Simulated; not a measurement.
Crystal: IrO2.

```
Ir O
1.0
     4.90337    0.00000    0.00000
     0.00000    4.90337    0.00000
     0.00000    0.00000    4.90337
Ir O
4 8
Direct
  0.00000 0.00000 0.00000
  0.00000 0.50000 0.50000
  0.50000 0.00000 0.50000
  0.50000 0.50000 0.00000
  0.34987 0.34987 0.34987
  0.65013 0.84987 0.15013
  0.15013 0.65013 0.84987
  0.84987 0.15013 0.65013
  0.65013 0.65013 0.65013
  0.34987 0.15013 0.84987
  0.84987 0.34987 0.15013
  0.15013 0.84987 0.34987
```

Measurements of this composition are mostly on another form, of space group No. 136.

Program: an electronic-structure code. Alike in all runs: task single point; level PBEsol+U; potentials or basis built-in PAW; no spin polarisation; cell as given; k mesh 5 × 5 × 5; cutoff (eV) 420; smearing fermi-dirac 0.05 eV.

Task: Order these runs on this cell by their pressure, lowest first.
A. U Ir d U = 8 eV
B. U Ir d U = 2 eV
C. U Ir d U = 5 eV

Result: B (-7.3 GPa), C (-4.8 GPa), A (-0.4 GPa).

Caveats: U without spin polarisation on a metal has little footing; the PAW data sets come from PBE, with cores solved anew for the run's functional, which leaves a small shift of forces and pressure.

Runs at the PBE level aren't shown here.

Run times: 3 timed runs behind this (PBEsol+U single point; inputs of 12 atoms) took 2.9 to 3.5 s of wall time each, on 4 threads of Arm Neoverse V1. Launch command: `dft run input.yaml --threads 4 --pin off --max-ram 11264MiB --backend cpu --events-out ev --progress --plain --runs-dir out`. The hosts were shared with other jobs. The program was a development build.
